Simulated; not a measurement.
# Defect calculation, host GaP

All numbers below come from an electronic-structure code, DFT PBE, scalar-relativistic, plane waves, PAW. Settings: 420 eV cutoff, 2×2×2 k-mesh, shifted by half a step, Gaussian smearing of 0.01 eV, collinear spin in charge +1, -1 alone.

Host crystal, relaxed:

```xyz
4
Lattice="3.8811 0.0000 0.0000 -1.9405 3.3611 0.0000 0.0000 0.0000 6.3938" Properties=species:S:1:pos:R:3 pbc="T T T"
Ga    1.9405    1.1204    3.1966
Ga    0.0000    2.2408   -0.0003
P     1.9405    1.1204    5.5885
P     0.0000    2.2408    2.3916
```

Supercell of 48 atoms, rows in host cell vectors: -2 0 -1; 2 2 -1; 0 -2 -1. Atoms relax at the host's cell, keeping the symmetry that the supercell leaves at the site. The cell is small, so energies carry finite-size errors of tenths of an eV. The host's Kohn–Sham gap is 1.29 eV. Atoms are taken from and returned to the elements' standard states. Charged cells are corrected for image charges with the computed static dielectric tensor (mean 12.4) and aligned with the host's potential at far atoms (alignment terms reach 0.15 eV). No band-filling term is added, and the Fermi level counts from the host's valence band top.

Starting moments were lost in some runs.

The defect is a foreign atom on a P site at (0.667, 0.333, 0.874) of the host cell.

| charge | E_f at the valence band top (eV) | over the neutral state (eV) | moment (μB) | largest move (Å) | atoms near the site |
| --- | --- | --- | --- | --- | --- |
| +1 | 0.50 | 0.27 | 0.00 | 0.07 | 4 Ga at 2.45 Å |
| 0 | 0.23 | 0.00 | 0.00 | 0.07 | 3 Ga at 2.45 Å, 1 Ga at 2.46 Å |
| -1 | 1.91 | 1.68 | 0.00 | 0.07 | 3 Ga at 2.45 Å, 1 Ga at 2.47 Å |

Among the charges computed the stable one is 0 at the valence band top and stays so across the gap. In charge +1, -1 the extra carrier would gain by moving to a band edge of the host, so it isn't bound in the gap. In charge +1, -1 the cell has partly filled bands: a level of the defect may be part filled, the carrier may sit in the host's bands, or levels may cross between the k points, so transitions that involve it are doubtful.

(1) Which element is it? Judge by the nearest distance in charge 0 and covalent radii.
A. Tl
B. S
C. Ba
D. Ru
E. As

## Answers

(1) E. The nearest neighbour is Ga at 2.45 Å, and the summed covalent radii with Ga are 2.41 Å for As, 3.37 Å for Ba, 2.68 Å for Ru, 2.27 Å for S, 2.67 Å for Tl, so As fits best. Bonds can miss such sums by a tenth of an ångström or more.

Timing: 7 of the runs behind this (inputs of 2 to 48 atoms) needed 5.6 s to 9.1 min of wall time each (median 28 s), on 1 to 4 threads of Arm Neoverse N1 or Intel Xeon 6975P-C (Granite Rapids), where recorded. Among them: PBE single point, 14 s on 4 threads; PBE relaxation (3 runs), 3 to 9.1 min each on 4 threads. Launch command of the longest: `dft run input.yaml --threads 4 --pin off --max-ram 6144MiB --backend cpu --events-out ev --progress --plain --runs-dir out`. The times give a sense of scale, and aren't a controlled comparison. Some machines were shared, and the program was a development build.
